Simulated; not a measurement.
## BP with Bi replacing B: Gradients around a point defect

Defect: Bi replacing B, neutral cell, 54 atoms; a supercell of BP (zinc blende type, F-43m) built from a COD entry, with the ions relaxed around the defect (PBE).

Space group F-43m (No. 216); a = 13.6140 Å.

```csv
site,Wyckoff,site symmetry,x,y,z
Bi,4a,-43m,0.0000,0.0000,0.0000
B2,48h,..m,0.1696,0.0011,0.1696
B5,16e,.3m,0.3336,0.8336,0.1664
B9,16e,.3m,0.6667,0.6667,0.3333
B15,24f,2.mm,0.5000,0.6664,0.5000
P28,16e,.3m,0.1033,0.8967,0.1033
P29,24g,2.mm,0.2500,0.9174,0.2500
P33,48h,..m,0.5832,0.7498,0.4168
P41,16e,.3m,0.4167,0.5833,0.4167
P54,4c,-43m,0.7500,0.2500,0.7500
```

One atom of each set is listed; the run and its k-mesh use a cell of 54 atoms with edges of 9.63, 9.63, 9.63 Å.

Method: Kohn–Sham DFT, PBE, plane waves and PAW, scalar-relativistic, 420 eV cutoff, Γ-centred 3×3×3 k-points, Fermi–Dirac smearing 0.01 eV.

C_Q = eQV_zz/h, which is 24.18 MHz for Q = 1 b and V_zz = 10²¹ V/m²; η = (V_xx − V_yy)/V_zz.

Moments used: Q(209Bi) = -516.0 mb; Q(11B) = 40.59 mb. A dash for C_Q marks nuclei without such a moment.

Problem. What gradients do the nuclei at and around the defect feel?

Solution. The run is not spin-polarised.

```tsv
site	atoms alike	distance (Å)	to the next image (Å)	V_zz (10²¹ V/m²)	η	C_Q (MHz)
Bi	1	0.00	9.63	0.00	–	0
P28	4	2.44	7.77	2.23	0.00	–
B2	12	3.27	6.36	-0.34	0.73	-0.333
P33	12	3.76	6.71	-0.55	0.99	–
B15	6	4.54	7.17	-0.038	0.84	-0.038
P29	6	4.94	4.94	0.54	0.39	–
B9	4	5.56	5.56	-0.058	0.00	-0.057
B5	4	5.56	5.56	-0.091	0.00	-0.089
P54	1	5.90	5.90	0.00	–	–
P41	4	5.90	5.90	-0.17	0.00	–
```

In the pure host every site is cubic and has no gradient, so all of these come from the defect and its images; values under about 0.05 can also be noise of the relaxation.

The impurity has 4 P at 2.44 Å; also 12 B at 3.27 Å.

The defect repeats with the cell of 54 atoms, so it feels its images. P29, B9, B5, P54 and P41 lie about as near to a second image as to the first, so V_zz and η there (zeros too) aren't those beside a lone defect. The relaxation keeps the site symmetry -43m of the start, so the impurity can't leave its site; a start off the site could end lower. The gap on the mesh is only 0.16 eV, so the electronic state itself may be unsound. With a gap of 0.2 eV on this mesh, small gradients can still move by 0.1 × 10²¹ V/m² or more as the k-mesh gets denser. The cell keeps the host's lattice, and with the defect in it the PBE pressure is 8 GPa. Where η is near 1 the sign of V_zz means little.

The run behind this (54 atoms in its input) took 5.8 min (wall time) on one thread of Arm Neoverse V2. Launch command: `dft run input.yaml --threads 1 --pin off --max-ram 3072MiB --backend cpu --events-out ev --progress --plain --runs-dir out`. The machine was shared, and the program was a development build.
